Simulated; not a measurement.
An input for the program (AlP):

input.yaml

```yaml
crystal:
  lattice:
    - [0.0, 2.7255, 2.7255]
    - [2.7255, 0.0, 2.7255]
    - [2.7255, 2.7255, 0.0]
  atoms:
    - { symbol: P, position: [0.75, 0.75, 0.75] }
    - { symbol: Al, position: [0.0, 0.0, 0.0] }
hamiltonian:
  xc: r2scan0
  pseudopotentials: { kind: paw, partial_waves: polarizable }
kpoints:
  mp_grid: { grid: [4, 4, 4] }
scf:
  occupations: { method: methfessel_paxton, width: 0.05 }
  algorithm: direct_min
  convergence: { dr2_threshold: 1.0e-11 }
output:
  forces: true
  stress: true
  eigenvalues: true
  bader: true
  populations: intrinsic
```

Potentials or basis: built-in PAW polarizable.

The run is started by

```console
$ dft run input.yaml --threads 1 --pin off --max-ram 2560MiB --backend cpu --events-out ev --progress --plain --runs-dir out
```

What does the program do with it?

The run stopped without a result. It printed:

Output:

```text
Error: scf.algorithm: direct_min / scf.convergence.dm_fallback with hamiltonian.xc: <hybrid> without scf.eigensolver.kind.support_functions — direct minimisation on plane waves has no term of exact exchange; use an LDA or a GGA, or take scf.algorithm: direct_min and scf.convergence.dm_fallback out of the deck
```

The run behind this (2 atoms in its input) lasted 0.02 s of wall time on one thread of Arm Neoverse V2. The host was shared, so the time is rough. The program was a development build.
